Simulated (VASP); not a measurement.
Runs of VASP 6.6.1 on YSi. The structure is orthorhombic, space group Cmcm (No. 63). The conventional cell has a = 4.233 Å, b = 10.455 Å, c = 3.808 Å, α = 90.00°, β = 90.00°, γ = 90.00°. Y (site symmetry m2m) is surrounded by 7 Si at 2.92 to 3.10 Å. Si (site symmetry m2m) has 2 Si at 2.48 Å as nearest neighbours. The cell is a database's computed one.

| level | k mesh | cutoff (eV) | smearing | gap on the mesh (eV) | pressure (GPa) | largest force (eV/Å) |
| --- | --- | --- | --- | --- | --- | --- |
| PBEsol | 10 × 10 × 12 | 900 | gaussian 0.1 eV | none | 0.0 | - |
| PBEsol | 16 × 16 × 16 | 520 | gaussian 0.1 eV | none | 0.0 | 0.01 |
| PBEsol | 10 × 10 × 12 | 700 | gaussian 0.1 eV | none | 0.0 | - |
| r2SCAN | 10 × 10 × 12 | 520 | gaussian 0.1 eV | none | (a) | (b) |
| PBEsol | 10 × 10 × 12 | 520 | gaussian 0.5 eV | none | 0.1 | 0.09 |

Alike in all rows: task single point; potentials or basis VASP PAW PBE potentials, release 64 (Y_sv, Si); no spin polarisation; cell as given.

Q: Fill in the values left out.

A: (a) 3.0; (b) 0.07.

Caveats: the PAW data sets were made with another functional, which shifts forces and pressure a little.

A k mesh can miss the band edges, and the runs leave out spin-orbit coupling on Y.

A gap of «none» marks a metal or a gap under the smearing width.

Wall-clock times with 4 atoms in the input: PBEsol single point (4 runs), 7.4 to 23 min each; r2SCAN single point, 37 min. They ran on one MPI rank of Intel Xeon Platinum 8375C (Ice Lake). Launch command: `mpirun -np 1 vasp_std > vasp.out`. Each time covers all that its run computed. The hosts were shared, so the times are rough.
